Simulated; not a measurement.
# Li2O: the effect of functional

Li2O:

```xyz
3
Lattice="0.0000 2.3725 2.3725 2.3725 0.0000 2.3725 2.3725 2.3725 0.0000" Properties=species:S:1:pos:R:3 pbc="T T T"
O     0.0000    0.0000    0.0000
Li    1.1862    1.1862    1.1862
Li    3.5587    3.5587    3.5587
```

The cell comes from a database or a generator and needn't be the stable form of this composition.

The cell isn't the ideal one: volume scaled by 1.06.

Alike in all runs:

| Property | Result |
| --- | --- |
| Program | unnamed code |
| Task | single point |
| Potentials or basis | all-electron LAPW, scalar-relativistic |
| Basis error allowed | 0.002 eV/atom |
| k mesh | 10 × 10 × 10 |
| Occupations | fermi-dirac, width 0.05 eV |
| Spin | no spin polarisation |

**Question.** One run gave: gap on the mesh 4.66 eV; pressure -11.1 GPa. Which functional did it use?
A. PBEsol
B. r2SCAN
C. LDA

**Answer.** C.

| functional | cutoff | gap on the mesh (eV) | pressure (GPa) |
| --- | --- | --- | --- |
| LDA | 243 eV (chosen from the basis error) | 4.66 | -11.1 |
| PBEsol | 243 eV (chosen from the basis error) | 4.59 | -7.3 |
| r2SCAN | 244 eV (chosen from the basis error) | 5.37 | -7.8 |

A k mesh can miss the band edges.

Wall time of the runs with 3 atoms in the input: LDA single point, 1.2 s; PBEsol single point, 1.3 s; r2SCAN single point, 1.6 s. They ran on 2 threads of Intel Xeon 6975P-C (Granite Rapids). This isn't a like-for-like benchmark. The hosts were shared with other jobs. The program was a development build.
